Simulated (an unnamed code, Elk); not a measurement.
Convergence of Bi

```
Bi
1.0
     3.33628   -3.05540    0.00000
     3.33628    3.05540    0.00000
    -1.15098    0.00000    3.09291
Bi
2
Direct
  0.25180 0.25180 0.14900
  0.74820 0.74820 0.85100
```

Atoms are numbered in the order listed.

The conventional cell has a = 6.673 Å, b = 6.111 Å, c = 3.300 Å, α = 90.00°, β = 110.41°, γ = 90.00°. Around Bi (atom 1) lie 6 Bi at 3.15 to 3.31 Å.

Structure: COD 8100521, as refined from experiment and not relaxed.

Spin–orbit coupling is left out, though it moves levels of the heavy atoms by tenths of an eV or more.

Sphere radii of the base run: Bi 2.75 bohr.

Theory: DFT, PBE, all-electron APW+lo, Dirac cores, scalar-relativistic bands in Elk 11.2.3 with local patches.

The runs use a Γ-centred 8×8×11 k mesh, Fermi–Dirac smearing of 0.0272 eV, R·Kmax = 8 on the mean sphere radius, lmax = 10, no spin polarisation; the unnamed code's LAPW agrees with Elk's plain run of this crystal in finding no gap (where the two part, Elk's levels and gaps are left out). One setting is then changed at a time. Where lmaxapw falls under 7, lmaxo is cut to it too; an energy that falls with a smaller angular cutoff is a truncation error, not a better state.

```csv
lmaxapw,free energy less the base's (meV/atom),Vzz Bi1 (10²¹ V/m²),Bi1 1s below the Fermi level (eV),charge in the sphere of Bi1 (e),loops,basis size at Γ
10 (base),0.0,-12.27,90518.72,81.079,17,205
4,?,-12.17,90518.71,81.080,17,205
5,?,-12.31,90518.72,81.080,17,205
6,-7.8,-12.26,90518.72,81.079,17,205
8,-1.5,-12.27,90518.72,81.079,17,205
12,0.1,-12.27,90518.72,81.079,17,205
```

(1) Fill in "free energy less the base's (meV/atom)" for the row "4".

(2) Give the missing entry: row "5", column "free energy less the base's (meV/atom)".

Answers

(1) -67.6.

(2) -18.6.

Wall times with 2 atoms in the input: unnamed code, 2.5 min, on one thread of Arm Neoverse N1 (where recorded). Some hosts were shared, so the times are rough. The unnamed code was a development build.
